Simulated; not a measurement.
Crystal: LaS.

```
CELL_PARAMETERS angstrom
0.00000 2.92700 2.92700
2.92700 0.00000 2.92700
2.92700 2.92700 0.00000
ATOMIC_POSITIONS crystal
La 0.00000 0.00000 0.00000
S 0.50000 0.50000 0.50000
```

Base run:

* Program: an electronic-structure code
* Functional: r2SCAN
* Potentials or basis: built-in PAW
* Cutoff: 500 eV
* Density cutoff: 2000 eV
* k mesh: 8 × 8 × 8
* Occupations: fermi-dirac, width 0.05 eV
* Spin: no spin polarisation
* Hubbard terms: La f U = 1 eV

Its results: band gap on the k mesh none (metal or under the smearing width); pressure 1.8 GPa.

Q: The run is repeated on the same cell with these changes: hubbard terms from La f U = 1 eV to La f U = 6 eV. What comes out?

A: Band gap on the k mesh none (metal or under the smearing width); pressure 3.3 GPa.

Caveats: the magnetic or orbital state may not be the lowest; U without spin polarisation on a metal has little footing; the PAW data sets come from PBE, with cores solved anew for the run's functional, which leaves a small shift of forces and pressure; the density of states is complete only up to the lowest level of the last band computed.

Not every run made on this cell is shown here.

Timing: of two timed runs behind this (inputs of 2 atoms), the shorter took 5.1 s of wall time and the longer 5.3 s, on 2 threads of Arm Neoverse V1. Launch command: `dft run input.yaml --threads 2 --pin off --max-ram 5632MiB --backend cpu --events-out ev --progress --plain --runs-dir out`. The hosts were shared with other jobs. The program was a development build.
